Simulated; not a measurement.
The geometry is COD entry 1523681, unchecked; take it as a test cell.

A run of the program printed the following.

```
W, Ir: output.efg is read without spin–orbit coupling, which moves field gradients at and beside such atoms by some per cent and up to a factor of two; PAW files take it under magnetization.noncollinear and magnetization.spin_orbit
Engine: dft
Pseudopotentials: kind: paw
Pseudopotential: Ir, paw, valence charge 17, recommended cutoff 420 eV (normal)
Pseudopotential: W, paw, valence charge 14, recommended cutoff 420 eV (normal)
Functional definition: PBE
  parameter kappa = 0.804
  parameter beta = 0.06672455060314922
  exchange = pbe_x(kappa = kappa, mu = beta*pi^2/3)
  correlation = pbe_c(beta = beta)
Crystal: 4 atoms, lattice volume = 59.115 Å³
Basis set: ecut = 420 eV, 1163 PW (Γ), exchange–correlation on 60×40×72 points (8 copies of the dense FFT grid, shifted against one another)
Bands: 38, of which v1, the nominal top of the filled ones, is band 31 counted from 1 (30 counted from 0)
Symmetry: 8 space group operations
Space group: Pmma (ITA 51), of the structure as read, at distance tolerance 3.9e-5 Å
k-points: 175 of 832
Non-local potential: Ir, projectors of the file, l = 0: 3, l = 1: 2, l = 2: 2, l = 3: 1
Non-local potential: W, projectors of the file, l = 0: 3, l = 1: 2, l = 2: 2, l = 3: 1
PAW form: soft (Blöchl's): semilocal exchange-correlation on the pseudo side does not see the compensation charge
PAW one-centre angular grid: Ir, 590 points (default); XC on 64 Gauss nodes
PAW one-centre angular grid: W, 590 points (default); XC on 64 Gauss nodes
Initial density: superposition of atomic densities (neutral atoms: chi_scale 0, normalization atom), corrected by the library's trained network
Initial wavefunctions: pseudopotential atomic-orbital guess
Functional: x = pbe(κ = 0.804, μ = 0.2195149727645171), c = pbe(β = 0.06672455060314922)
SCF iter   1: F=—  HF=-44641.407564 eV  |F-HF|=—  |Δ(HF+E_count)|=         —  Δρ=8.98e-3  dr2=2.63e-2  ethr=1.77e-3  ⟨swp⟩=5.6  Hψ=22639  notcnv=0  defer=16
preconditioner: auto → Kerker (q_TF=auto, 2.750 Å⁻¹)  [metal: Δε(μ)=0.007 eV  Ē_g=6.182 eV  σ=0.050 eV  W_gap=0.03  n_scr=20 (ndim 8)  ℏωp=26.5 eV  f_vac=0.000  D(μ)=2.37/eV (n_scr^D=20)]
SCF iter   2: F=—  HF=-44641.411123 eV  |F-HF|=—  |Δ(HF+E_count)|=   3.56e-3  Δρ=5.18e-3  dr2=8.77e-3  ethr=4.25e-5  ⟨swp⟩=1.9  Hψ=9187  notcnv=0  defer=110
SCF iter   3: F=—  HF=-44641.412420 eV  |F-HF|=—  |Δ(HF+E_count)|=   1.30e-3  Δρ=4.19e-4  dr2=6.35e-5  ethr=1.41e-5  ⟨swp⟩=2.5  Hψ=8778  notcnv=0  defer=110
SCF iter   4: F=—  HF=-44641.412447 eV  |F-HF|=—  |Δ(HF+E_count)|=   2.78e-5  Δρ=6.98e-5  dr2=3.75e-6  ethr=1.02e-7  ⟨swp⟩=2.0  Hψ=9036  notcnv=0  defer=110
SCF iter   5: F=—  HF=-44641.412447 eV  |F-HF|=—  |Δ(HF+E_count)|=   1.94e-7  Δρ=2.03e-5  dr2=1.93e-7  ethr=6.05e-9  ⟨swp⟩=2.3  Hψ=9719  notcnv=0  defer=110
SCF iter   6: F=-44641.412447 eV  HF=-44641.412447 eV  |F-HF|=4.12e-9  |Δ(HF+E_count)|=   9.18e-9  Δρ=3.43e-6  dr2=9.06e-9  ethr=1.61e-10  ⟨swp⟩=7.7  Hψ=23645  notcnv=0
SCF 1 converged in 6 iterations: F = -44641.412447 eV  dr2 = 9.06e-9
  greatest PAW one-centre occupation: 1.000 electrons in one spin orbital (limit 2), on the Ir atom at site 1 (counted from 0), in its partial waves of l = 0
NSCF: frozen V_eff on 65 k-points
SCF converged after 6 iterations
Free energy (F): -44641.412447 eV
Harris-Foulkes:  -44641.412447 eV  (|F-HF|=4.12e-9)
Internal energy: -44641.392839 eV  (E = F + TS)
E sigma→0 (E₀):  -44641.402643 eV
Entropy (-TS):   -0.019609 eV (-4.902 meV/atom)
Fermi energy:    24.113618 eV
--- Per-component energies (eV) ---
  E_band       = -319.857401
  E_kinetic    = 2148.803588
  E_local      = -3405.654759  (includes V_loc(G=0)·N_el)
  E_nonlocal   = 145.515264
  E_hartree    = 1292.838948
  E_xc         = -1071.910740
  E_vxc        = -1080.642965  (∫ρ·V_xc dr)
  E_paw        = -35571.630231  (= ΣΔE_a)
  E_vpaw       = -713.556548  (= ΣTr[D̂ρ^β])
  E_aug_tail   = -0.000005  (compensation charges beyond the density's cutoff)
  E_ewald      = -8179.354904
  E_smearing   = -0.019609  (= −TS)
  E_closure    = -0.000000  (closes the sum)
  Σ components = -44641.412447   (vs F -44641.412447, Δ=0.00e0)
--- Forces (eV/Å), atoms counted from 1 ---
  atom   1  Ir     0.00000000     0.00000000     0.78734981
  atom   2  Ir     0.00000000     0.00000000    -0.78734981
  atom   3  W      0.00000000     0.00000000     0.38619742
  atom   4  W      0.00000000     0.00000000    -0.38619742
  max |Σ_I F_I| component: 0.00e0 eV/Å
--- Stress (GPa, compression-positive) ---
        8.116579       0.000000       0.000000
        0.000000       7.384449       0.000000
        0.000000       0.000000       9.547686
  P = ⅓ Tr σ = 8.3496 GPa (83.496 kbar)
--- PAW observables at the nuclei: V_zz in 10²¹ V/m², potentials from the cell's mean, atoms counted from 1 ---
  atom   1  Ir V_zz =    +9.221710   η = 0.9383   by run symmetry: allowed
            electrostatic potential = -15797.465314 V   contact ρ = 11166198.949719 e/Å³
  atom   2  Ir V_zz =    +9.221710   η = 0.9383   by run symmetry: allowed
            electrostatic potential = -15797.465314 V   contact ρ = 11166198.949719 e/Å³
  atom   3  W  V_zz =   -13.837794   η = 0.0075   by run symmetry: allowed
            electrostatic potential = -14823.210741 V   contact ρ = 8822088.083226 e/Å³
  atom   4  W  V_zz =   -13.837794   η = 0.0075   by run symmetry: allowed
            electrostatic potential = -14823.210741 V   contact ρ = 8822088.083226 e/Å³
--- Band table (eV; the first three rows and the last of 175) ---
  k-point 0: bands = ["-68.1539", "-68.1347", "-49.6580", "-49.5994", "-25.1663", "-25.0923", "-24.9846", "-24.9259", "-24.8834", "-24.8490", "-14.1511", "-14.0561", "-13.8090", "-13.6089", "-13.5166", "-13.4406", "14.0774", "17.1709", "17.7417", "17.9347", "18.4623", "21.3196", "21.3771", "21.6943", "21.6976", "21.9605", "22.3943", "22.6490", "22.8128", "23.0531", "23.2475", "23.8223", "24.5427", "27.0436", "27.2324", "27.7058", "28.3351", "28.5111"]
  k-point 1: bands = ["-68.1539", "-68.1347", "-49.6580", "-49.5994", "-25.1658", "-25.0908", "-24.9839", "-24.9264", "-24.8832", "-24.8491", "-14.1512", "-14.0581", "-13.8148", "-13.6090", "-13.5172", "-13.4405", "14.2343", "17.3018", "17.7546", "17.9345", "18.5707", "21.0194", "21.4201", "21.8061", "21.8270", "21.9371", "22.4713", "22.4870", "22.7226", "22.9833", "23.1949", "23.6863", "24.1003", "27.2435", "27.4623", "27.7092", "28.0210", "28.2708"]
  k-point 2: bands = ["-68.1539", "-68.1348", "-49.6581", "-49.5995", "-25.1645", "-25.0871", "-24.9822", "-24.9277", "-24.8828", "-24.8495", "-14.1514", "-14.0628", "-13.8288", "-13.6093", "-13.5186", "-13.4404", "14.6868", "17.4774", "17.7665", "18.0607", "18.8860", "20.5168", "21.5411", "21.7442", "21.7771", "22.1074", "22.1859", "22.5423", "22.7341", "22.7993", "23.0319", "23.1911", "23.7012", "26.7791", "26.8475", "27.2686", "27.3219", "28.5766"]
  k-point 174: bands = ["-68.1270", "-68.1270", "-49.5753", "-49.5753", "-25.2195", "-25.2195", "-25.1048", "-25.1048", "-24.9020", "-24.9020", "-14.2795", "-14.2795", "-14.0463", "-14.0463", "-13.6013", "-13.6013", "17.5399", "17.5399", "17.5695", "17.5695", "19.5379", "19.5379", "19.5454", "19.5454", "22.9737", "22.9737", "24.1660", "24.1660", "24.5194", "24.5194", "24.9208", "24.9208", "26.3413", "26.3413", "28.0463", "28.0463", "28.2555", "28.2555"]
--- Löwdin populations: 4 sites ---
  site symbol       q [e]
     0     Ir     16.7435
     1     Ir     16.7435
     2      W     13.9351
     3      W     13.9351
  spilling = 0.010366 (of n_electrons = 62.000000)
--- Bader charges: 4 sites ---
  site symbol  charge [e]  shift [e]
     0     Ir     -0.8279     0.0000
     1     Ir     -0.8279     0.0000
     2      W      0.8279     0.0000
     3      W      0.8279     0.0000
  estimated error of the sums over rays = 4.2e-4 e
```

The cell and starting positions:

```
CELL_PARAMETERS angstrom
4.45200 0.00000 0.00000
0.00000 2.76000 0.00000
0.00000 0.00000 4.81100
ATOMIC_POSITIONS crystal
Ir 0.25000 0.50000 0.66700
Ir 0.75000 0.50000 0.33300
W 0.25000 0.00000 0.16700
W 0.75000 0.00000 0.83300
```

Parts of the input that the log doesn't repeat:

```yaml
  band_path:
    path:
      - [0.0, 0.0, 0.0]
      - [0.5, 0.0, 0.0]
      - [0.5, 0.5, 0.0]
      - [0.0, 0.5, 0.0]
      - [0.0, 0.0, 0.0]
      - [0.0, 0.0, 0.5]
      - [0.5, 0.0, 0.5]
      - [0.5, 0.5, 0.5]
      - [0.0, 0.5, 0.5]
    npoints: 8
output:
  forces: true
  stress: true
  eigenvalues: true
  efg: { contact_densities: true }
  populations: true
  bader: true
  dos: { projected: true, de: 0.2, e_range: [-14, 8] }
```

(1) Write the input that produced this log.

## Answers

(1) 
```yaml
crystal:
  lattice:
    - [4.452, 0.0, 0.0]
    - [0.0, 2.76, 0.0]
    - [0.0, 0.0, 4.811]
  atoms:
    - { symbol: Ir, position: [0.25, 0.5, 0.667] }
    - { symbol: Ir, position: [0.75, 0.5, 0.333] }
    - { symbol: W, position: [0.25, 0.0, 0.167] }
    - { symbol: W, position: [0.75, 0.0, 0.833] }
kpoints:
  mp_grid: { grid: [8, 13, 8] }
  band_path:
    path:
      - [0.0, 0.0, 0.0]
      - [0.5, 0.0, 0.0]
      - [0.5, 0.5, 0.0]
      - [0.0, 0.5, 0.0]
      - [0.0, 0.0, 0.0]
      - [0.0, 0.0, 0.5]
      - [0.5, 0.0, 0.5]
      - [0.5, 0.5, 0.5]
      - [0.0, 0.5, 0.5]
    npoints: 8
scf:
  occupations: { method: fermi_dirac, width: 0.05 }
hamiltonian:
  xc: pbe
  pseudopotentials: { kind: paw }
output:
  forces: true
  stress: true
  eigenvalues: true
  efg: { contact_densities: true }
  populations: true
  bader: true
  dos: { projected: true, de: 0.2, e_range: [-14, 8] }
```
This is the input that was run; digits and keys that the log doesn't show could differ in an equivalent one.

Run time: the run behind this (4 atoms in its input) needed 1.8 min of wall time on one thread (processor not recorded). The program was a development build.
